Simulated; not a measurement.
A 5-atom cell of Ca3PN started from a crystallographic database, relaxed with r2SCAN: 6 runs in a plane-wave code, each a calculation of independent-particle optics. It is cubic, Pm-3m (No. 221); conventional cell a = 4.699 Å, 20.76 Å³ an atom. Ca is surrounded by 2 N at 2.35 Å and 4 P at 3.32 Å; P is surrounded by 12 Ca at 3.32 Å; N is surrounded by 6 Ca at 2.35 Å. The values are computed, spin-unpolarised, and not measurements.

```
Ca P N
1.0
     4.69932    0.00000    0.00000
     0.00000    4.69932    0.00000
     0.00000    0.00000    4.69932
Ca P N
3 1 1
Direct
  0.00000 0.50000 0.50000
  0.50000 0.00000 0.50000
  0.50000 0.50000 0.00000
  0.00000 0.00000 0.00000
  0.50000 0.50000 0.50000
```

On meshes this coarse, single peaks can be features of the mesh. No local fields, no excitons; the zone sum runs over the cells of the mesh, and ε∞ includes the bands left out of the spectrum. Up to four peaks are listed, those above 15 % of the tallest and inside the complete range; the four can differ from row to row. Rows marked drawn have settings drawn at random (some not listed).

```csv
functional,k mesh,broadening (eV),scissors (eV),range (eV),settings,direct gap on the mesh before scissors (eV),ε∞ xx,ε∞ yy,ε∞ zz,complete up to (eV),tallest peaks of mean ε₂ (eV)
PBE,4×4×4,0.1,0.00,0–12,chosen,0.79,9.15,9.15,9.15,12.0,3.25 3.70 4.40 5.20
r2SCAN,4×4×4,0.1,0.00,0–12,chosen,1.14,7.53,7.53,7.53,12.0,3.70 4.30 4.90 5.80
PBE,4×4×4,0.1,0.83 (to HSE06),0–12,chosen,0.79,7.56,7.56,7.56,12.0,4.10 4.55 5.25 6.05
PBEsol,4×4×4,0.03,2.50,0.5–30,drawn,0.74,6.00,6.00,6.00,30.0,5.65 5.80 6.15 6.85
r2SCAN,4×4×4,0.4,0.60,0.5–10,drawn,1.14,6.89,6.89,6.89,10.0,5.35
PBE,4×4×4,0.03,0.00,0–30,drawn,0.79,9.14,9.14,9.14,30.0,3.15 3.35 4.40 4.65
```

Run times: 6 timed runs behind this (inputs of 5 atoms) took 9.6 to 44 s of wall time each (median 16 s), on 2 threads of AMD EPYC 7R13 (Zen 3). Launch command: `dft run input.yaml --threads 2 --pin off --max-ram 18432MiB --backend cpu --events-out ev --progress --plain --runs-dir out`. The hosts were shared, so the times are rough. The program was a development build.
